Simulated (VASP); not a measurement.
# BaO (P6_3/mmc) in VASP: a series of runs

One crystal, BaO, is run at these levels: PBEsol, RPBE; tasks: relaxation of cell and atoms.

Program: VASP 6.6.1. These are calculated values, not measurements. Logs are shortened: lines on timing, memory, paths and dates and some standing lists are left out, and cuts for length are marked.

### Step 1. The crystal as given

Symmetry: P6_3/mmc, No. 194, hexagonal system. The conventional cell has a = 3.819 Å, b = 3.819 Å, c = 6.654 Å, α = 90.00°, β = 90.00°, γ = 120.00°. Ba (site symmetry -6m2) is surrounded by 6 O at 2.76 Å. Around O (site symmetry -3m) lie 6 Ba at 2.76 Å.

The cell comes from a database or a generator and needn't be the stable form of this composition.

### Step 2. Relaxation of cell and atoms, PBEsol

File INCAR:

```
SYSTEM = BaO
PREC = Accurate
ENCUT = 580
EDIFF = 1E-7
ISMEAR = 0
SIGMA = 0.02
LREAL = .False.
LASPH = .True.
NELM = 80
ALGO = Fast
ISIF = 3
LWAVE = .False.
LCHARG = .False.
GGA = PS
IBRION = 2
NSW = 90
EDIFFG = -0.005
```

File KPOINTS:

```
Automatic mesh
0
Gamma
  9 9 4
  0 0 0
```

File POSCAR:

```
BaO
1.0
    3.8186334600      0.0000000000      0.0000000000
   -1.9093167300      3.3070335900      0.0000000000
    0.0000000000      0.0000000000      6.6541991900
Ba O
2 2
Direct
    0.3333333300      0.6666666700      0.2500000000
    0.6666666700      0.3333333300      0.7500000000
    0.0000000000      0.0000000000      0.5000000000
    0.0000000000      0.0000000000      0.0000000000
```

Potentials or basis: VASP PAW PBE potentials, release 64 (Ba_sv, O).

Run with:

```console
> cat potpaw_PBE.64/Ba_sv/POTCAR potpaw_PBE.64/O/POTCAR > POTCAR
> mpirun -np 1 vasp_std > vasp.out
```

OUTCAR:

```text
SYSTEM = BaO
   PREC = Accurate
   ENCUT = 580
   EDIFF = 1E-7
   ISMEAR = 0
   LREAL = .False.
   LASPH = .True.
   NELM = 80
   ISIF = 3
   GGA = PS
   IBRION = 2
   NSW = 90
   EDIFFG = -0.005

 ion  position               nearest neighbor table
   1  0.333  0.667  0.250-   3 2.76   4 2.76   3 2.76   4 2.76   3 2.76   4 2.76   2 3.99   2 3.99
                             2 3.99   2 3.99   2 3.99   2 3.99
   2  0.667  0.333  0.750-   3 2.76   4 2.76   3 2.76   4 2.76   3 2.76   4 2.76   1 3.99   1 3.99
                             1 3.99   1 3.99   1 3.99   1 3.99
   3  0.000  0.000  0.500-   1 2.76   2 2.76   2 2.76   1 2.76   2 2.76   1 2.76
   4  0.000  0.000  0.000-   1 2.76   2 2.76   2 2.76   1 2.76   2 2.76   1 2.76

  LATTYP: Found a hexagonal cell.
 ALAT       =     3.8186334600
 C/A-ratio  =     1.7425603320

  Lattice vectors:

 A1 = (   3.8186334600,   0.0000000000,   0.0000000000)
 A2 = (  -1.9093167300,   3.3070335900,   0.0000000000)
 A3 = (   0.0000000000,   0.0000000000,   6.6541991900)

Analysis of symmetry for initial positions (statically):
=====================================================================
 Subroutine PRICEL returns:
 Original cell was already a primitive cell.

 Routine SETGRP: Setting up the symmetry group for a
 hexagonal supercell.

 Subroutine GETGRP returns: Found 24 space group operations
 (whereof 12 operations were pure point group operations)
 out of a pool of 24 trial point group operations.

The static configuration has the point symmetry D_3d.
 The point group associated with its full space group is D_6h.

Analysis of symmetry for dynamics (positions and initial velocities):
=====================================================================
 Subroutine PRICEL returns:
 Original cell was already a primitive cell.

 Routine SETGRP: Setting up the symmetry group for a
 hexagonal supercell.

 Subroutine GETGRP returns: Found 24 space group operations
 (whereof 12 operations were pure point group operations)
 out of a pool of 24 trial point group operations.

The dynamic configuration has the point symmetry D_3d.
 The point group associated with its full space group is D_6h.

 Subroutine INISYM returns: Found 24 space group operations
 (whereof 12 operations are pure point group operations),
 and found     1 'primitive' translations

----------------------------------------------------------------------------------------

                                     Primitive cell

  volume of cell :      84.0316

  direct lattice vectors                    reciprocal lattice vectors
     3.818633460  0.000000000  0.000000000     0.261873786  0.151192900  0.000000000
    -1.909316730  3.307033590  0.000000000     0.000000000  0.302385801  0.000000000
     0.000000000  0.000000000  6.654199190     0.000000000  0.000000000  0.150281044

  length of vectors
     3.818633460  3.818633465  6.654199190     0.302385801  0.302385801  0.150281044

  position of ions in fractional coordinates (direct lattice)
     0.333333330  0.666666670  0.250000000
     0.666666670  0.333333330  0.750000000
     0.000000000  0.000000000  0.500000000
     0.000000000  0.000000000  0.000000000

  ion indices of the primitive-cell ions
   primitive index   ion index
                 1           1
                 2           2
                 3           3
                 4           4

----------------------------------------------------------------------------------------

 KPOINTS: Automatic mesh

Automatic generation of k-mesh.
 Grid dimensions read from file:
 generate k-points for:    9    9    4

 Generating k-lattice:

  Cartesian coordinates                     Fractional coordinates (reciprocal lattice)
     0.029097087  0.016799211  0.000000000     0.111111111 -0.000000000  0.000000000
     0.000000000  0.033598422  0.000000000     0.000000000  0.111111111  0.000000000
     0.000000000  0.000000000  0.037570261     0.000000000  0.000000000  0.250000000

  Length of vectors
     0.033598422  0.033598422  0.037570261

  Shift w.r.t. Gamma in fractional coordinates (k-lattice)
     0.000000000  0.000000000  0.000000000

 Subroutine IBZKPT returns following result:
 ===========================================

 Found     36 irreducible k-points:

 Following reciprocal coordinates:
            Coordinates               Weight
  0.000000  0.000000  0.000000      1.000000
  0.111111 -0.000000  0.000000      6.000000
  0.222222 -0.000000  0.000000      6.000000
  0.333333 -0.000000  0.000000      6.000000
  0.444444 -0.000000  0.000000      6.000000
  0.111111  0.111111  0.000000      6.000000
[... 16 lines left out ...]
  0.333333  0.222222  0.250000     24.000000
  0.333333  0.333333  0.250000      4.000000
 [... further k-points ...]
   k-points           NKPTS =     36   k-points in BZ     NKDIM =     36   number of bands    NBANDS=     20
   number of dos      NEDOS =    301   number of ions     NIONS =      4
   total plane-waves  NPLWV =  48600
   dimension x,y,z NGX =    30 NGY =   30 NGZ =   54
   dimension x,y,z NGXF=    60 NGYF=   60 NGZF=  108
   ions per type =               2   2
   NGX,Y,Z   is equivalent  to a cutoff of  13.06, 13.06, 13.49 a.u.
   NGXF,Y,Z  is equivalent  to a cutoff of  26.12, 26.12, 26.98 a.u.
 SYSTEM =  BaO
   PREC   = accura    normal or accurate (medium, high low for compatibility)
   ISTART =      0    job   : 0-new  1-cont  2-samecut
   ICHARG =      2    charge: 1-file 2-atom 10-const
   ISPIN  =      1    spin polarized calculation?
   LNONCOLLINEAR =      F non collinear calculations
   LSORBIT =      F    spin-orbit coupling
   LASPH  =      T    aspherical Exc in radial PAW
   ENCUT  =  580.0 eV  42.63 Ry    6.53 a.u.   7.50  7.50 13.07*2*pi/ulx,y,z
   NELM   =     80;   NELMIN=  2; NELMDL= -5     # of ELM steps
   EDIFF  = 0.1E-06   stopping-criterion for ELM
   LREAL  =      F    real-space projection
   EDIFFG = -.5E-02   stopping-criterion for IOM
   NSW    =     90    number of steps for IOM
   IBRION =      2    ionic relax: 0-MD 1-quasi-New 2-CG
   NFREE  =      1    steps in history (QN), initial steepest desc. (CG)
   ISIF   =      3    stress and relaxation
   ISYM   =      2    0-nonsym 1-usesym 2-fastsym
   POTIM  = 0.5000    time-step for ionic-motion
   TEBEG  =    0.0;   TEEND  =   0.0 temperature during run
   PSTRESS=    0.0 pullay stress
   NELECT =      32.0000    total number of electrons
   NUPDOWN=      -1.0000    fix difference up-down
   EMIN   =  10.00;   EMAX   =-10.00  energy-range for DOS
   EFERMI =   0.00;   METHOD = LEGACY
   ISMEAR =     0;   SIGMA  =   0.02  broadening in eV -4-tet -1-fermi 0-gaus
   EFERMI_NEDOS =   21; number of points for ismear=-14 and -15
   IALGO  =     68    algorithm
   IMIX   =      4    mixing-type and parameters
     AMIX     =   0.40;   BMIX     =  1.00
     AMIX_MAG =   1.60;   BMIX_MAG =  1.00
  volume/ion in A,a.u.               =      21.01       141.77
  Fermi-wavevector in a.u.,A,eV,Ry     =   1.186617  2.242382 19.157830  1.408061
  Thomas-Fermi vector in A             =   2.322786
   LORBIT       =      0    0 simple, 1 ext, 2 COOP (PROOUT), +10 PAW based schemes
   GGA     = PS    functional components
   LHFCALC =     F    Hartree Fock is set to
   AEXX    =    0.0000 exact exchange contribution
   IVDW    =     0    specifies the selected vdW correction
   LEPSILON=     F    determine dielectric tensor
   LRPA    =     F    only Hartree local field effects (RPA)
 conjugate gradient relaxation of ions
 non-spin polarized calculation
 RMM-DIIS sequential band-by-band and
 Gauss-broadening in eV      SIGMA  =   0.02
  energy-cutoff  :      580.00
  volume of cell :       84.03
 maximum number of plane-waves:      2714
 NGX is ok and might be reduce to    30
   NGX = 15   NGY = 15   NGZ = 27

--------------------------------------- Ionic step        1  -------------------------------------------

 number of electron      31.9999997 magnetization

 Free energy of the ion-electron system (eV)
  ---------------------------------------------------
  ext. energy  EPLUGINS =         0.00000000
  ---------------------------------------------------
  free energy    TOTEN  =       -24.75260732 eV

  energy without entropy =      -24.75260732  energy(sigma->0) =      -24.75260732

 E-fermi :   2.0292     XC(G=0):  -9.9119

 val. band max:        1.8590976680   @ k =   0.0000   0.0000   0.0000
 cond. band min:       4.1957289500   @ k =   0.4444  -0.0000   0.0000
 fundamental gap:      2.3366312820
 Fermi energy:         2.0292283344

 k-point     1 :       0.0000    0.0000    0.0000
  band No.  band energies     occupation
      1     -24.1200      2.00000
      2     -23.8982      2.00000
      3     -13.9080      2.00000
      4     -13.1648      2.00000
      5      -8.6381      2.00000
      6      -8.6196      2.00000
[... 12 lines left out ...]
     19       5.8972      0.00000
     20       6.9391      0.00000

 k-point     2 :       0.1111   -0.0000    0.0000
  band No.  band energies     occupation
      1     -24.0898      2.00000
      2     -23.8807      2.00000
      3     -13.8482      2.00000
      4     -13.2428      2.00000
      5      -8.8324      2.00000
      6      -8.7015      2.00000
[... 647 lines left out ...]
 VOLUME and BASIS-vectors are now :
 -----------------------------------------------------------------------------
  energy-cutoff  :      580.00
  volume of cell :       81.53
      direct lattice vectors                 reciprocal lattice vectors
     3.782712342 -0.000000000  0.000000000     0.264360572  0.152628647  0.000000000
    -1.891356171  3.275924989  0.000000000     0.000000000  0.305257295 -0.000000000
    -0.000000000  0.000000000  6.579505539    -0.000000000 -0.000000000  0.151987105

 POSITION                                       TOTAL-FORCE (eV/Angst)
 -----------------------------------------------------------------------------------
     -0.00000      2.18395      1.64488         0.000000     -0.000000      0.000000
      1.89136      1.09197      4.93463        -0.000000      0.000000     -0.000000
     -0.00000      0.00000      3.28975        -0.000000     -0.000000      0.000000
      3.78271     -0.00000      0.00000        -0.000000      0.000000      0.000000
 -----------------------------------------------------------------------------------
    total drift:                               -0.000010      0.000006      0.000000

  FREE ENERGIE OF THE ION-ELECTRON SYSTEM (eV)
  ---------------------------------------------------
  free  energy   TOTEN  =       -24.7690670865 eV

  energy  without entropy=      -24.7690670865  energy(sigma->0) =      -24.76906709

--------------------------------------- Ionic step        5  -------------------------------------------

 number of electron      31.9999998 magnetization

 Free energy of the ion-electron system (eV)
  ---------------------------------------------------
  ext. energy  EPLUGINS =         0.00000000
  ---------------------------------------------------
  free energy    TOTEN  =       -24.76908352 eV

  energy without entropy =      -24.76908352  energy(sigma->0) =      -24.76908352

 E-fermi :   2.1777     XC(G=0): -10.0518

 val. band max:        2.0091255885   @ k =   0.0000   0.0000   0.0000
 cond. band min:       4.3491328737   @ k =   0.4444  -0.0000   0.0000
 fundamental gap:      2.3400072852
 Fermi energy:         2.1776685596

 k-point     1 :       0.0000    0.0000    0.0000
  band No.  band energies     occupation
      1     -23.9236      2.00000
      2     -23.6695      2.00000
      3     -13.8744      2.00000
      4     -13.0523      2.00000
      5      -8.3866      2.00000
      6      -8.3581      2.00000
[... 12 lines left out ...]
     19       6.0730      0.00000
     20       7.1485      0.00000

 k-point     2 :       0.1111   -0.0000    0.0000
  band No.  band energies     occupation
      1     -23.8896      2.00000
      2     -23.6499      2.00000
      3     -13.8108      2.00000
      4     -13.1386      2.00000
      5      -8.5923      2.00000
      6      -8.4500      2.00000
[... 533 lines left out ...]
 VOLUME and BASIS-vectors are now :
 -----------------------------------------------------------------------------
  energy-cutoff  :      580.00
  volume of cell :       81.59
      direct lattice vectors                 reciprocal lattice vectors
     3.782925872  0.000000000 -0.000000000     0.264345650  0.152620032  0.000000000
    -1.891462936  3.276109911  0.000000000    -0.000000000  0.305240064 -0.000000000
    -0.000000000  0.000000000  6.583577010     0.000000000 -0.000000000  0.151893112

 POSITION                                       TOTAL-FORCE (eV/Angst)
 -----------------------------------------------------------------------------------
     -0.00000      2.18407      1.64589         0.000000      0.000000     -0.000000
      1.89146      1.09204      4.93768        -0.000000     -0.000000      0.000000
      1.89146      3.27611      3.29179         0.000000      0.000000      0.000000
     -0.00000      0.00000      6.58358         0.000000      0.000000      0.000000
 -----------------------------------------------------------------------------------
    total drift:                               -0.000010      0.000006      0.000000

  FREE ENERGIE OF THE ION-ELECTRON SYSTEM (eV)
  ---------------------------------------------------
  free  energy   TOTEN  =       -24.7690835192 eV

  energy  without entropy=      -24.7690835192  energy(sigma->0) =      -24.76908352

 reached required accuracy - stopping structural energy minimisation
```

Run time: 4.9 min. Hardware: 1 thread of Intel Xeon Platinum 8259CL at 2.50GHz (Skylake/Cascade Lake), shared host; peak memory 0.26 GiB.

Results:

| Item | Value |
| --- | --- |
| Free energy | -24.7691 eV |
| Relaxed volume | 20.40 Å³/atom |
| Relaxed cell | a = 3.783 Å, b = 3.783 Å, c = 6.584 Å, α = 90.00°, β = 90.00°, γ = 120.00° |
| Space group after relaxing (to 0.05 Å) | P6_3/mmc (No. 194) |
| Energy gained by relaxing | 4.1 meV/atom |
| Ionic steps | 5 |
| Pressure after relaxing | 0.0 GPa |
| Band gap on the k mesh | 2.34 eV, indirect (least direct gap 2.40 eV) |

Step by step:
| step | energy change (eV) | largest force (eV/Å) | pressure (GPa) | volume (Å³) |
| --- | --- | --- | --- | --- |
| 1 | 0.0000 | 0.0000 | -2.08 | 84.03 |
| 2 | -0.0145 | 0.0000 | 0.78 | 80.76 |
| 3 | -0.0165 | 0.0000 | -0.01 | 81.58 |
| 4 | -0.0165 | 0.0000 | 0.04 | 81.53 |
| 5 | -0.0165 | 0.0000 | -0.02 | 81.59 |

Final structure:
```yaml
crystal:
  lattice:
    - [3.78293, 0.00000, 0.00000]
    - [-1.89146, 3.27611, 0.00000]
    - [0.00000, 0.00000, 6.58358]
  atoms:
    - { symbol: Ba, position: [0.33333, 0.66667, 0.25000] }
    - { symbol: Ba, position: [0.66667, 0.33333, 0.75000] }
    - { symbol: O, position: [0.00000, 0.00000, 0.50000] }
    - { symbol: O, position: [0.00000, 0.00000, 0.00000] }
```

Levels at points of the mesh, in eV from the valence-band top:
| k point | band 14 | band 15 | band 16 | band 17 | band 18 | band 19 |
| --- | --- | --- | --- | --- | --- | --- |
| (0.00, 0.00, 0.00) | -0.92 | -0.92 | 0.00 | 3.14 | 3.92 | 4.06 |
| (0.00, 0.00, 0.50) | -1.03 | -1.03 | -1.03 | 4.06 | 4.06 | 5.58 |

Caveat: the PAW data sets were made with another functional, which shifts forces and pressure a little; spin-orbit coupling is left out, which moves the levels of the heavy elements; an odd mesh through Γ misses points on the zone boundary, where band edges often lie.

### Step 3. Relaxation of cell and atoms, PBEsol

INCAR: that of step 2 with these lines changed.

```diff
@@ -2,3 +2,3 @@
 PREC = Accurate
-ENCUT = 580
+ENCUT = 480
 EDIFF = 1E-7
```

KPOINTS is that of step 2.

POSCAR is that of step 2.

Potentials or basis: VASP PAW PBE potentials, release 64 (Ba_sv, O_s).

Run with:

```console
> cat potpaw_PBE.64/Ba_sv/POTCAR potpaw_PBE.64/O_s/POTCAR > POTCAR
> mpirun -np 1 vasp_std > vasp.out
```

Run time: 4 min. Hardware: 1 thread of Intel Xeon Platinum 8259CL at 2.50GHz (Skylake/Cascade Lake), shared host; peak memory 0.22 GiB.

It converged, with:

```yaml
Free_energy: -24.7688 eV
Relaxed_volume: 20.40 Å³/atom
Relaxed_cell: a = 3.783 Å, b = 3.783 Å, c = 6.584 Å, α = 90.00°, β = 90.00°, γ = 120.00°
Space_group_after_relaxing_to_0.05_Å: P6_3/mmc (No. 194)
Energy_gained_by_relaxing: 4.1 meV/atom
Ionic_steps: 7
Pressure_after_relaxing: 0.0 GPa
Band_gap_on_the_k_mesh: 2.34 eV, indirect (least direct gap 2.41 eV)
```

Step by step:
```
step  energy change (eV)  largest force (eV/Å)  pressure (GPa)  volume (Å³)
   1              0.0000                0.0000           -2.08        84.03
   2             -0.0141                0.0000            0.83        80.76
   3             -0.0163                0.0000            0.00        81.61
   4             -0.0163                0.0000           -0.05        81.66
   5             -0.0163                0.0000           -0.05        81.65
   6             -0.0163                0.0000           -0.04        81.65
   7             -0.0163                0.0000            0.01        81.59
```

Final structure:
```cif
data_structure
_symmetry_space_group_name_H-M 'P 1'
_symmetry_Int_Tables_number 1
_cell_length_a 3.7827
_cell_length_b 3.7827
_cell_length_c 6.5844
_cell_angle_alpha 90.000
_cell_angle_beta 90.000
_cell_angle_gamma 120.000
_cell_volume 81.59
loop_
_atom_site_label
_atom_site_type_symbol
_atom_site_fract_x
_atom_site_fract_y
_atom_site_fract_z
_atom_site_occupancy
Ba1 Ba 0.33333 0.66667 0.25000 1
Ba2 Ba 0.66667 0.33333 0.75000 1
O1 O 0.00000 0.00000 0.50000 1
O2 O 0.00000 0.00000 0.00000 1
```

Levels at points of the mesh, in eV from the valence-band top:
```tsv
k point	band 12	band 13	band 14	band 15	band 16	band 17	band 18	band 19	band 20
(0.00, 0.00, 0.00)	-1.06	-1.06	-0.92	-0.92	0.00	3.15	3.92	4.07	5.14
(0.00, 0.00, 0.50)	-1.33	-1.03	-1.03	-1.03	-1.03	4.06	4.06	5.59	5.59
```

Caveat: the PAW data sets were made with another functional, which shifts forces and pressure a little; spin-orbit coupling is left out, which moves the levels of the heavy elements; an odd mesh through Γ misses points on the zone boundary, where band edges often lie.

(Part 1 of 2 ends here.)
